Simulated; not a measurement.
**HfOs: single run**

Input:

```yaml
crystal:
  lattice:
    - [3.213619, 0.0, 0.0]
    - [0.0, 3.213619, 0.0]
    - [0.0, 0.0, 3.213619]
  atoms:
    - { symbol: Os, position: [0.5, 0.5, 0.5] }
    - { symbol: Hf, position: [0.0, 0.0, 0.0] }
  symmetry: { tolerance: 0.0003 }
kpoints:
  mp_grid: { grid: [6, 6, 6], shift: [0, 0, 0] }
magnetization:
  spin_polarized: false
scf:
  occupations: { method: fermi_dirac }
  n_extra_bands: 4
  initial_density: { chi_scale: 0.3 }
hamiltonian:
  pseudopotentials: { kind: paw }
  xc: r2scan
basis:
  ecutwfc: 500
output:
  forces: true
  stress: true
  eigenvalues: true
```

Launch command:

```bash
dft run input.yaml --threads 1 --pin off --max-ram 2560MiB --backend cpu --events-out ev --progress --plain --runs-dir out
```

Origin of the cell: a database entry, scaled a little.

The smearing width isn't typed, so it takes its default of 0.1 eV.

Output (shortened):

```
scf.n_extra_bands = 4 over 21 filled bands (N_el = 42.0): the run solves 25 bands
Pseudopotentials: kind: paw
Pseudopotential: Os, paw, valence charge 16, recommended cutoff 500 eV (meta_gga), Os.paw
Pseudopotential: Hf, paw, valence charge 26, recommended cutoff 500 eV (meta_gga), Hf.paw
Functional definition: r2SCAN
  exchange = r2scan_x(k0 = k0, k1 = k1, a1 = a1)
  correlation = r2scan_c
Crystal: 2 atoms, lattice volume = 33.188 Å³
Basis set: ecut = 500 eV, 847 PW (Γ), exchange–correlation on 96×96×96 points (64 copies of the dense FFT grid, shifted against one another)
Bands: 25, of which v1, the nominal top of the filled ones, is band 21 counted from 1 (20 counted from 0)
Symmetry: 48 space group operations
[… 8 lines left out …]
Initial density: superposition of atomic densities (chi_scale 0.3, normalization cell, long waves kept (reshape's long-wave potential 0.00 eV rms))
Functional: x = r2scan, c = r2scan; τ floored in thin density (d = 2e-4 eV/Å³)
SCF iter   1: F=—  HF=-27159.327744 eV  Δρ=4.83e-1  dr2=1.64e2  dr2_τ=1.11e1
SCF iter   2: F=—  HF=-27131.827169 eV  Δρ=4.67e-2  dr2=2.47e-1  dr2_τ=9.67e0
SCF iter   3: F=—  HF=-27132.037230 eV  Δρ=4.75e-2  dr2=5.23e-1  dr2_τ=2.24e-2
SCF iter   4: F=—  HF=-27132.020199 eV  Δρ=2.41e-2  dr2=7.56e-2  dr2_τ=1.02e-2
SCF iter   5: F=—  HF=-27132.185947 eV  Δρ=6.54e-3  dr2=1.61e-2  dr2_τ=3.20e-3
SCF iter   6: F=—  HF=-27132.185768 eV  Δρ=1.93e-3  dr2=1.47e-3  dr2_τ=2.63e-4
SCF iter   7: F=—  HF=-27132.185176 eV  Δρ=6.98e-4  dr2=2.10e-4  dr2_τ=9.62e-6
SCF iter   8: F=—  HF=-27132.185134 eV  Δρ=2.10e-4  dr2=2.16e-5  dr2_τ=8.73e-7
SCF iter   9: F=—  HF=-27132.185128 eV  Δρ=2.84e-5  dr2=3.44e-7  dr2_τ=5.81e-8
SCF iter  10: F=-27132.185128 eV  HF=-27132.185128 eV  Δρ=8.75e-6  dr2=3.96e-8  dr2_τ=4.20e-9
SCF 1 converged in 10 iterations: F = -27132.185128 eV  dr2 = 3.96e-8
SCF converged after 10 iterations
Free energy (F): -27132.185128 eV
Harris-Foulkes:  -27132.185128 eV  (|F-HF|=2.79e-8)
Internal energy: -27132.175256 eV  (E = F + TS)
E sigma→0 (E₀):  -27132.180192 eV
Entropy (-TS):   -0.009872 eV (-4.936 meV/atom)
Fermi energy:    24.517334 eV
--- Per-component energies (eV) ---
  E_band       = 38.984188
  E_kinetic    = 991.713068
  E_local      = -5521.886032  (includes V_loc(G=0)·N_el)
  E_nonlocal   = -1248.535038
  E_hartree    = 2597.526920
  E_xc         = -538.494303
  E_vxc        = -610.385988  (∫ρ·V_xc dr)
  E_paw        = -15993.158706  (= ΣΔE_a)
  E_vpaw       = 1200.125924  (= ΣTr[D̂ρ^β])
  E_aug_tail   = -0.000146  (compensation charges beyond the density's cutoff)
  E_vtau       = 32.897573  (kinetic-family band-sum trace: ∫τ·v_τ [+ j·A + Jᵃ·Aᵃ] dr)
  E_ewald      = -7419.277528
  E_core_change = -0.063491  (= ΣΔE_core)
  E_smearing   = -0.009872  (= −TS)
  Σ components = -27132.185128   (vs F -27132.185128, Δ=0.00e0)
--- Forces (eV/Å), atoms counted from 1 ---
  atom   1  Os     0.000000    -0.000000    -0.000000
  atom   2  Hf     0.000000    -0.000000     0.000000
  max |Σ_I F_I| component: 0.0 eV/Å
--- Stress (GPa, compression-positive) ---
        7.622758       0.000000       0.000000
        0.000000       7.622758      -0.000000
        0.000000       0.000000       7.622758
  P = ⅓ Tr σ = 7.6228 GPa (76.228 kbar)
```

Caveats: no moments, though an odd count or open d shells may carry them; no spin-orbit coupling, though heavy elements are present; the k mesh is coarse if the cell is a metal.

Time: 2.5 s on 1 thread of Intel(R) Xeon(R) Platinum 8488C (Sapphire Rapids) (shared host), peak memory 0.41 GiB, from the program's own first density.
